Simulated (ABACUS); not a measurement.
## Pa under changes of volume

One of the cells (25.441 Å³/atom); the others are scaled copies at fixed shape and fractional positions:

```
Pa
1.0
    -1.97550    1.97550    1.62972
     1.97550   -1.97550    1.62972
     1.97550    1.97550   -1.62972
Pa
1
Direct
  0.00000 0.00000 0.00000
```

```yaml
Program: ABACUS 3.10.1
Functional: PBE
Potentials_or_basis: PseudoDojo NC SR 0.4.1 PBE standard, unnamed-code NC actinides
Cutoff: 1129 eV
Density_cutoff: 4517 eV
Basis: plane waves
k_mesh: 11 × 11 × 11
Occupations: fermi-dirac, width 0.05 eV
Spin: no spin polarisation
```

| volume (Å³/atom) | energy over the lowest point (meV/atom) | pressure (GPa) |
| --- | --- | --- |
| 23.944 | 7.24 | 3.4 |
| 24.443 | 0.39 | 1.2 |
| 24.942 | 0.00 | -0.8 |
| 25.441 | ? | ? |
| 25.939 | 16.66 | -4.3 |
| 26.438 | 32.75 | -5.8 |

What does the run at 25.441 Å³/atom give?

Energy over the lowest point 5.58 meV/atom; pressure -2.7 GPa.

Worked out: A Birch-Murnaghan fit of order 3 (a polynomial in V^(-2/3)) to the other rows has its minimum at 24.72 Å³/atom with B0 = V·E''(V) = 98 GPa and B' = 3.2 at fixed shape and positions, which overstates the stiffness. It gives 5.61 meV/atom at 25.441 Å³/atom, against the run's 5.58, and -dE/dV = -2.7 GPa, against -2.7.

Energies are extrapolated to zero smearing.

Cost: 6 timed runs behind this (PBE equation of state) took 16 to 23 s of wall time each (median 19 s), on 4 MPI ranks of Intel Xeon Platinum 8559C (Emerald Rapids). Launch command: `OMP_NUM_THREADS=1 mpirun -np 4 abacus > log`. The hosts were shared with other jobs, which can slow a run.
